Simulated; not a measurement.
## NiBi: computed properties

Computed with an electronic-structure code, DFT PBE, scalar-relativistic, plane waves, PAW.

Settings: cutoff 420 eV, Γ-centred mesh 12×12×8 on the computed 4-atom cell, Gaussian smearing of 0.10 eV; no spin polarisation.

The structure is relaxed at this level of theory with its symmetry kept. Whether it is the stable form of this composition wasn't checked.

```
CELL_PARAMETERS angstrom
4.18348 0.00000 0.00000
-2.09174 3.62300 0.00000
0.00000 0.00000 5.24834
ATOMIC_POSITIONS crystal
Ni 0.00000 0.00000 0.50000
Ni 0.00000 0.00000 0.00000
Bi 0.33333 0.66667 0.25000
Bi 0.66667 0.33333 0.75000
```

| Property | Result |
| --- | --- |
| Space group | P6_3/mmc (No. 194) |
| Volume per atom | 19.89 Å³ |
| Formation energy from the elements' standard states (uncorrected) | -0.018 eV/atom |
| Kohn–Sham band gap | none (metal) |
| Density of states at the Fermi level | 2.88 states/eV per cell |
| Löwdin character within 0.5 eV of the Fermi level | Ni 3d 54 %, Bi 6p 35 % |
| Bulk modulus | 92 GPa |
| Its pressure derivative | 4.7 |
| Bader charges (e) | Ni (2 in the cell) -0.23, Bi (2 in the cell) 0.23 |

Spin-orbit coupling is left out, which matters for the bands of heavy elements. Spin polarisation was left out, and a magnetic state may lie lower.

A ferromagnetic start lost its moments in a first run, so spin was left out; other magnetic orders weren't tried.

Cost: 11 of the runs behind this needed 17 to 71 s of wall time each (median 29 s), on one thread (processor not recorded). Among them: PBE fixed-volume relaxation (7 runs), 25 to 43 s each; PBE single point, 63 s; PBE cell relaxation, 71 s. The times give a sense of scale, and aren't a controlled comparison. The program was a development build.
